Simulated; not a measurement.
## Point defect: Tl on a Si site in Si

These are results of DFT PBE, scalar-relativistic, plane waves, PAW, not measurements. Settings: 420 eV cutoff, 1×1×1 k-mesh, Gaussian smearing of 0.01 eV, collinear spin in charge 0 alone.

Host crystal, relaxed:

```
Si
1.0
     0.00000    2.73505    2.73505
     2.73505    0.00000    2.73505
     2.73505    2.73505    0.00000
Si
2
Cartesian
  4.1026 4.1026 4.1026
  2.7350 2.7350 2.7350
```

Supercell of 32 atoms, rows in host cell vectors: 1 -3 1; -3 1 1; 1 1 -3. Atoms relax at the host's cell from a start displaced at random by 0.06 Å near the defect, so other minima may exist. The cell is small, so energies carry finite-size errors of tenths of an eV. The zone centre alone is far too coarse a mesh for this cell, so the numbers show that error and aren't the defect's converged properties. The host's Kohn–Sham gap is 0.61 eV.

Spin-orbit coupling is left out, which matters for the bands and energies of heavy elements.

Defect: Tl on a Si site, charge -1.

Command:

```bash
dft run input.yaml --threads 4 --pin off --max-ram 8192MiB --backend cpu --events-out ev --progress --plain --runs-dir out
```

The input:

```yaml
crystal:
  lattice:
    - [-5.4700937642, 5.4700937642, -5.4700937642]
    - [5.4700937642, -5.4700937642, -5.4700937642]
    - [-5.4700937642, -5.4700937642, 5.4700937642]
  atoms:
    - { symbol: Tl, position: [0.4889618906, -0.0011036849, 0.2200474001] }
    - { symbol: Si, position: [0.2564421598, 0.0002659119, 0.5157223867] }
    - { symbol: Si, position: [-0.0051058861, -0.0001291745, 0.7434332333] }
    - { symbol: Si, position: [0.7487087123, 0.7425323909, 0.2528596125] }
    - { symbol: Si, position: [0.7664128915, 0.0002142735, 0.0167548358] }
    - { symbol: Si, position: [0.4958881513, 0.7529993782, 0.5033229046] }
    - { symbol: Si, position: [0.2473918142, 0.747071113, 0.7561816944] }
    - { symbol: Si, position: [-0.0097166063, 0.4945025922, 0.2368590857] }
    - { symbol: Si, position: [-0.0019956632, 0.750023704, 0.0057388704] }
    - { symbol: Si, position: [0.7646075511, 0.510292198, 0.5176341307] }
    - { symbol: Si, position: [0.4956783092, 0.5056613247, 0.7423491153] }
    - { symbol: Si, position: [0.2487304041, 0.2516504674, 0.2564940224] }
    - { symbol: Si, position: [0.2541076683, 0.4894578465, 0.0070243077] }
    - { symbol: Si, position: [0.0063604349, 0.2585247071, 0.5106610763] }
    - { symbol: Si, position: [0.7437583121, 0.2485052479, 0.7513103737] }
    - { symbol: Si, position: [0.5010798274, 0.2547487046, 0.0094701521] }
    - { symbol: Si, position: [0.7572861988, 0.2654001246, 0.5100357418] }
    - { symbol: Si, position: [0.4996802395, 0.2590471837, 0.7572051866] }
    - { symbol: Si, position: [0.2461997101, 0.237616743, 0.0032618785] }
    - { symbol: Si, position: [-0.0022600003, 0.0006342814, 0.4919810477] }
    - { symbol: Si, position: [0.0011236402, 0.2560900957, 0.2601148978] }
    - { symbol: Si, position: [0.7415305191, 0.0006612968, 0.754921298] }
    - { symbol: Si, position: [0.5158190069, 0.002411974, -0.1150374407] }
    - { symbol: Si, position: [0.2409615931, 0.7415168587, 0.4987916662] }
    - { symbol: Si, position: [0.2224262498, 0.0024586639, 0.260141861] }
    - { symbol: Si, position: [0.0084421611, 0.7622521537, 0.7655920554] }
    - { symbol: Si, position: [0.7451345359, 0.7442599957, 0.0042017051] }
    - { symbol: Si, position: [0.5052491338, 0.5035802332, 0.4931210782] }
    - { symbol: Si, position: [0.4964235542, 0.7347218889, 0.2486242755] }
    - { symbol: Si, position: [0.2527235604, 0.5058113781, 0.7647109767] }
    - { symbol: Si, position: [0.002537921, 0.4981344935, -0.0095896112] }
    - { symbol: Si, position: [0.7478679924, 0.4954855844, 0.2597600402] }
  host:
    lattice:
      - [0.0, 2.7350468821, 2.7350468821]
      - [2.7350468821, 0.0, 2.7350468821]
      - [2.7350468821, 2.7350468821, 0.0]
    atoms:
      - { symbol: Si, position: [0.75, 0.75, 0.75] }
      - { symbol: Si, position: [0.5, 0.5, 0.5] }
total_charge: -1
basis:
  ecutwfc: 420
  xc_grid: 2
kpoints:
  mp_grid: { grid: [1, 1, 1], shift: [0.0, 0.0, 0.0] }
hamiltonian:
  xc: pbe
scf:
  occupations: { method: gaussian, width: 0.01 }
output:
  forces: true
  stress: false
  eigenvalues: true
  charged_corrections:
    defect_position: [0.5, 0.0, 0.25]
    epsilon: [[12.9823, 0.0, 0.0], [0.0, 12.9823, 0.0], [0.0, 0.0, 12.9823]]
relax:
  adjacent_minimum: "off"
  f_tol: 0.025
  max_steps: 45
```

From the output:

```
Warning: RAYON_NUM_THREADS=4 ignored (pool sized by the plan → 4); use --threads N
Crystal: 32 atoms, lattice volume = 654.703 Å³
Basis set: ecut = 420 eV, 12839 PW (Γ), exchange–correlation on 128×128×128 points (8 copies of the dense FFT grid, shifted against one another)
Bands: 101, of which v1, the nominal top of the filled ones, is band 69 counted from 1 (68 counted from 0)
Symmetry: 1 space group operations
Space group: P1 (ITA 1), of the structure as read, at distance tolerance 8.7e-5 Å
k-points: 1
relax step   1: F+E_penalty+E_count = -31141.14940818 eV  Δ(F+E_penalty+E_count) = +0.000e0 eV  max|allowed force component| = 8.027e-1 eV/Å  Δτ_max = 0.0000 Å
relax step   2: F+E_penalty+E_count = -31141.27900494 eV  Δ(F+E_penalty+E_count) = -1.296e-1 eV  max|allowed force component| = 1.975e-1 eV/Å  Δτ_max = 0.0664 Å
relax step   3: F+E_penalty+E_count = -31141.31289575 eV  Δ(F+E_penalty+E_count) = -3.389e-2 eV  max|allowed force component| = 5.960e-2 eV/Å  Δτ_max = 0.0688 Å
relax step   4: F+E_penalty+E_count = -31141.31681935 eV  Δ(F+E_penalty+E_count) = -3.924e-3 eV  max|allowed force component| = 2.930e-2 eV/Å  Δτ_max = 0.0245 Å
relax step   5: F+E_penalty+E_count = -31141.31791493 eV  Δ(F+E_penalty+E_count) = -1.096e-3 eV  max|allowed force component| = 3.053e-2 eV/Å  Δτ_max = 0.0189 Å
relax step   6: F+E_penalty+E_count = -31141.31826884 eV  Δ(F+E_penalty+E_count) = -3.539e-4 eV  max|allowed force component| = 1.179e-2 eV/Å  Δτ_max = 0.0047 Å
relax step   7: F+E_penalty+E_count = -31141.31844043 eV  Δ(F+E_penalty+E_count) = -1.716e-4 eV  max|allowed force component| = 1.002e-2 eV/Å  Δτ_max = 0.0038 Å
relax step   8: F+E_penalty+E_count = -31141.31864983 eV  Δ(F+E_penalty+E_count) = -2.094e-4 eV  max|allowed force component| = 7.758e-3 eV/Å  Δτ_max = 0.0089 Å
relax step   9: F+E_penalty+E_count = -31141.31886742 eV  Δ(F+E_penalty+E_count) = -2.176e-4 eV  max|allowed force component| = 8.921e-3 eV/Å  Δτ_max = 0.0159 Å
SCF converged after 6 iterations
Free energy (F): -31141.318867 eV
E sigma→0 (E₀):  -31141.318867 eV
Fermi energy:    6.734225 eV
```

The relaxation gained 0.17 eV in 9 steps. It took 19 s on 4 threads of Arm Neoverse V1 (shared host), peak memory 0.62 GiB.